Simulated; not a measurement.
Vacancy hop by nudged elastic band: SnIr

Run with:

```bash
dft run input.yaml --threads 4 --pin off --max-ram 8192MiB --backend cpu --events-out ev --progress --plain --runs-dir out
```

The input file (plane waves):

```yaml
crystal:
  lattice:
    - [7.96674434, 1.0e-08, 0.0]
    - [-3.98337218, 6.89940076, 0.0]
    - [0.0, 0.0, 5.56070748]
  atoms:
    - { symbol: Sn, position: [0.16140004, 0.33147174, 0.25270616] }
    - { symbol: Sn, position: [0.33558611, 0.16688334, 0.74647419] }
    - { symbol: Ir, position: [0.00247333, 0.00588764, 0.00389548] }
    - { symbol: Ir, position: [-0.0001487, -0.00125022, 0.49933535] }
    - { symbol: Sn, position: [0.16308003, 0.8359615, 0.24822836] }
    - { symbol: Sn, position: [0.32978104, 0.66400938, 0.75655045] }
    - { symbol: Ir, position: [1.454e-05, 0.50156078, 0.00151547] }
    - { symbol: Ir, position: [0.00105696, 0.50006634, 0.49629318] }
    - { symbol: Sn, position: [0.66770476, 0.33175822, 0.24617817] }
    - { symbol: Sn, position: [0.83612825, 0.17057794, 0.75191657] }
    - { symbol: Ir, position: [0.501791, 0.00023033, 0.00206141] }
    - { symbol: Ir, position: [0.49692835, -0.00258208, 0.49690854] }
    - { symbol: Sn, position: [0.66639137, 0.83093314, 0.24855884] }
    - { symbol: Ir, position: [0.49644842, 0.49769706, 0.00111641] }
    - { symbol: Ir, position: [0.498193, 0.4981065, 0.49859389] }
kpoints:
  mp_grid: { grid: [2, 2, 3] }
magnetization:
  spin_polarized: false
scf:
  occupations: { method: fermi_dirac, width: 0.05 }
hamiltonian:
  pseudopotentials: { kind: paw }
  xc: pbe
basis:
  ecutwfc: 420
neb:
  images: 5
  relax_end_points: true
  climbing: true
  f_tol: 0.05
  max_iterations: 40
  order_check: false
  final_atoms:
    - { symbol: Sn, position: [0.16140004, 0.33147174, 0.25270616] }
    - { symbol: Sn, position: [0.82904311, 0.6642941, 0.74313634] }
    - { symbol: Ir, position: [0.00247333, 0.00588764, 0.00389548] }
    - { symbol: Ir, position: [-0.0001487, -0.00125022, 0.49933535] }
    - { symbol: Sn, position: [0.16308003, 0.8359615, 0.24822836] }
    - { symbol: Sn, position: [0.32978104, 0.66400938, 0.75655045] }
    - { symbol: Ir, position: [1.454e-05, 0.50156078, 0.00151547] }
    - { symbol: Ir, position: [0.00105696, 0.50006634, 0.49629318] }
    - { symbol: Sn, position: [0.66770476, 0.33175822, 0.24617817] }
    - { symbol: Sn, position: [0.83612825, 0.17057794, 0.75191657] }
    - { symbol: Ir, position: [0.501791, 0.00023033, 0.00206141] }
    - { symbol: Ir, position: [0.49692835, -0.00258208, 0.49690854] }
    - { symbol: Sn, position: [0.66639137, 0.83093314, 0.24855884] }
    - { symbol: Ir, position: [0.49644842, 0.49769706, 0.00111641] }
    - { symbol: Ir, position: [0.498193, 0.4981065, 0.49859389] }
```

Origin of the cell: a database entry, scaled a little.

The cell is 2×2×1 cells of SnIr with one Sn taken out; atom 2 (Sn) hops into the empty site, 3.95 Å away before the end points are relaxed. All atoms were shaken by about 0.02 Å first.

Output (shortened):

```
SCF iter   1: F=—  HF=-137651.027698 eV  Δρ=8.42e-3  dr2=1.43e-1  defer=32
SCF iter   2: F=—  HF=-137651.022341 eV  Δρ=3.29e-3  dr2=3.34e-2  defer=108
SCF iter   3: F=—  HF=-137651.016795 eV  Δρ=1.42e-3  dr2=7.03e-3  defer=108
[… 3 lines left out …]
SCF iter   7: F=—  HF=-137651.016110 eV  Δρ=3.29e-5  dr2=6.02e-6  defer=108
SCF iter   8: F=—  HF=-137651.016109 eV  Δρ=1.12e-5  dr2=5.85e-7  defer=108
SCF iter   9: F=-137651.016109 eV  HF=-137651.016109 eV  Δρ=3.21e-6  dr2=3.73e-8
NEB iter   1: max|band force component| = 7.975e1 eV/Å  barrier→ = 34.8122 eV  barrier← = 34.8138 eV  Δτ_max = 0.2000 Å  (80 SCF iters)
NEB iter   2: max|band force component| = 2.852e1 eV/Å  barrier→ = 11.7557 eV  barrier← = 11.7573 eV  Δτ_max = 0.1957 Å  (54 SCF iters)
NEB iter   3: max|band force component| = 1.634e1 eV/Å  barrier→ = 6.3883 eV  barrier← = 6.3899 eV  Δτ_max = 0.2000 Å  (49 SCF iters)
NEB iter   4: max|band force component| = 7.506e0 eV/Å  barrier→ = 3.2647 eV  barrier← = 3.2663 eV  Δτ_max = 0.1963 Å  (49 SCF iters)
NEB iter   5: max|band force component| = 3.063e0 eV/Å  barrier→ = 2.3091 eV  barrier← = 2.3107 eV  Δτ_max = 0.1950 Å  (47 SCF iters)
NEB iter   6: max|band force component| = 1.417e0 eV/Å  barrier→ = 1.8744 eV  barrier← = 1.8760 eV  Δτ_max = 0.1979 Å  (46 SCF iters)
NEB iter   7: max|band force component| = 8.518e-1 eV/Å  barrier→ = 1.8111 eV  barrier← = 1.8127 eV  Δτ_max = 0.1556 Å  (46 SCF iters)
NEB iter   8: max|band force component| = 8.366e-1 eV/Å  barrier→ = 1.6814 eV  barrier← = 1.6830 eV  Δτ_max = 0.0575 Å  (43 SCF iters)
NEB iter   9: max|band force component| = 3.902e-1 eV/Å  barrier→ = 1.6229 eV  barrier← = 1.6245 eV  CI = image 3  Δτ_max = 0.1051 Å  (39 SCF iters)
NEB iter  10: max|band force component| = 1.190e-1 eV/Å  barrier→ = 1.6157 eV  barrier← = 1.6173 eV  CI = image 3  Δτ_max = 0.0712 Å  (39 SCF iters)
NEB iter  11: max|band force component| = 9.703e-2 eV/Å  barrier→ = 1.6073 eV  barrier← = 1.6090 eV  CI = image 3  Δτ_max = 0.0828 Å  (37 SCF iters)
NEB iter  12: max|band force component| = 8.045e-2 eV/Å  barrier→ = 1.6052 eV  barrier← = 1.6068 eV  CI = image 3  Δτ_max = 0.0590 Å  (37 SCF iters)
NEB iter  13: max|band force component| = 6.764e-2 eV/Å  barrier→ = 1.6032 eV  barrier← = 1.6048 eV  CI = image 3  Δτ_max = 0.0313 Å  (38 SCF iters)
NEB iter  14: max|band force component| = 6.350e-2 eV/Å  barrier→ = 1.6019 eV  barrier← = 1.6035 eV  CI = image 3  Δτ_max = 0.0175 Å  (33 SCF iters)
NEB iter  15: max|band force component| = 5.089e-2 eV/Å  barrier→ = 1.6012 eV  barrier← = 1.6028 eV  CI = image 3  Δτ_max = 0.0113 Å  (33 SCF iters)
NEB iter  16: max|band force component| = 3.163e-2 eV/Å  barrier→ = 1.6008 eV  barrier← = 1.6024 eV  CI = image 3  Δτ_max = 0.0000 Å  (29 SCF iters)
--- NEB band (7 images, 16 band iterations, 699 SCF iterations, 143 more in tests of the images' electronic states and relaxations of end points) ---
  forward barrier  = 1.600816 eV
  backward barrier = 1.602425 eV
  lagrangian_above_aufbau_ev (what the smearing adds, to first order; not taken off the barriers): saddle image -0.031725 eV, end points -0.045894 and -0.047530 eV
  climbing image's point = of an order that was not read
  energies are F+E_penalty+E_count in eV, relative to image 0
  image     s (Å)  Δ vs image 0  max|band force component| (eV/Å)
      0    0.0000      0.000000                                 —
      1    1.0317      0.068117                          6.454e-3
      2    2.0632      1.154543                          1.188e-2
  *   3    3.0945      1.600816                          3.163e-2
      4    4.0681      1.217213                          2.001e-2
      5    5.0418      0.095346                          9.434e-3
      6    6.0156     -0.001609                                 —
```

The converged band:

| image | path over all atoms (Å) | ΔF (eV) | Sn x | y | z (Å) |
| --- | --- | --- | --- | --- | --- |
| 0 | 0.00 | 0.000 | 1.97 | 1.16 | 4.18 |
| 1 | 1.03 | 0.068 | 2.16 | 1.37 | 4.06 |
| 2 | 2.06 | 1.155 | 2.81 | 1.91 | 4.12 |
| 3 | 3.09 | 1.601 | 3.52 | 2.57 | 4.17 |
| 4 | 4.07 | 1.217 | 3.73 | 3.46 | 4.22 |
| 5 | 5.04 | 0.095 | 3.86 | 4.29 | 4.26 |
| 6 | 6.02 | -0.002 | 3.98 | 4.59 | 4.32 |

Relaxed start, forces in eV/Å:

```xyz
15
Lattice="7.967 0.000 0.000 -3.983 6.899 0.000 0.000 0.000 5.561" Properties=species:S:1:pos:R:3:forces:R:3 pbc="T T T" image=0
Sn    0.010    2.290    1.388    0.001   -0.001    0.002
Sn    1.972    1.157    4.175    0.002   -0.001    0.000
Ir   -0.092   -0.011   -0.091    0.002    0.002    0.002
Ir    0.074   -0.137    2.824   -0.001   -0.007   -0.001
Sn   -2.042    5.722    1.175   -0.003    0.000    0.000
Sn    0.008    4.609    4.388   -0.003    0.000   -0.001
Ir   -2.101    3.349   -0.066    0.001    0.001   -0.002
Ir   -1.962    3.590    2.845   -0.002   -0.001    0.001
Sn    3.980    2.352    1.604   -0.002    0.002    0.001
Sn    5.968    1.134    3.952   -0.003    0.003    0.001
Ir    4.049    0.146    0.012    0.002   -0.002    0.003
Ir    3.883   -0.132    2.769    0.003    0.000   -0.003
Sn    2.004    5.738    1.394   -0.001    0.001    0.001
Ir    2.146    3.453   -0.044    0.003    0.004    0.000
Ir    1.950    3.524    2.870    0.000   -0.003   -0.003
```

Highest image (3), forces in eV/Å:

```xyz
15
Lattice="7.967 0.000 0.000 -3.983 6.899 0.000 0.000 0.000 5.561" Properties=species:S:1:pos:R:3:forces:R:3 pbc="T T T" image=3
Sn   -0.039    2.077    1.488   -0.003    0.004   -0.001
Sn    3.525    2.566    4.171   -0.012    0.008   -0.003
Ir    0.302   -0.103   -0.100   -0.002    0.003    0.003
Ir    0.237   -0.215    2.879   -0.002   -0.002   -0.004
Sn   -1.810    5.639    1.389    0.002    0.004   -0.002
Sn   -0.425    4.835    4.171    0.012    0.018    0.003
Ir   -2.103    3.260    0.029   -0.008    0.004    0.005
Ir   -2.171    3.306    2.790    0.008   -0.004   -0.006
Sn    3.602    2.506    1.391    0.004    0.013   -0.002
Sn    6.260    0.981    4.169    0.001   -0.008   -0.001
Ir    4.012    0.220   -0.015    0.012   -0.032    0.000
Ir    4.086    0.180    2.752    0.003   -0.007    0.003
Sn    2.161    5.890    1.291   -0.011    0.009    0.002
Ir    1.559    3.619   -0.009   -0.005   -0.004    0.003
Ir    1.625    3.737    2.789    0.002   -0.004    0.001
```

Relaxed end, forces in eV/Å:

```xyz
15
Lattice="7.967 0.000 0.000 -3.983 6.899 0.000 0.000 0.000 5.561" Properties=species:S:1:pos:R:3:forces:R:3 pbc="T T T" image=6
Sn    0.035    2.281    1.534    0.004   -0.002   -0.001
Sn    3.975    4.591    4.317   -0.001   -0.001    0.000
Ir   -0.025    0.136   -0.093   -0.002   -0.005    0.003
Ir    0.120   -0.076    2.823   -0.002    0.002   -0.003
Sn   -2.000    5.791    1.157    0.002    0.001   -0.001
Sn   -0.006    4.591    4.310   -0.002    0.004    0.000
Ir   -1.996    3.277    0.019   -0.003    0.007    0.000
Ir   -2.002    3.609    2.774    0.002   -0.004    0.003
Sn    3.934    2.281    1.528    0.002    0.000   -0.004
Sn    5.967    1.148    3.931    0.000    0.000    0.002
Ir    3.993    0.133   -0.093   -0.001   -0.004   -0.001
Ir    3.846   -0.074    2.822    0.001   -0.003    0.002
Sn    1.983    5.756    1.351    0.002    0.005    0.000
Ir    1.982    3.270   -0.060    0.000    0.005   -0.001
Ir    1.988    3.501    2.856   -0.002   -0.007    0.002
```

Barrier of this path: 1.60 eV forwards, 1.60 eV backwards, after 16 band iterations.

Caveats: no moments, though an odd count or open d shells may carry them; no spin-orbit coupling, though heavy elements are present; the k mesh is coarse if the cell is a metal; a small cell with a neutral vacancy and no spin, whose shape can make like sites unlike; the cell is held at a rescaled volume, and strain moves barriers; the hop was drawn among near neighbours and need not be the easiest path; few images and a loose tolerance, and neither the top nor the ends were tested for their order.

It ran for 18 min on 4 threads of Arm Neoverse V2, on a shared host, peak memory 2.5 GiB, from the program's own first density.
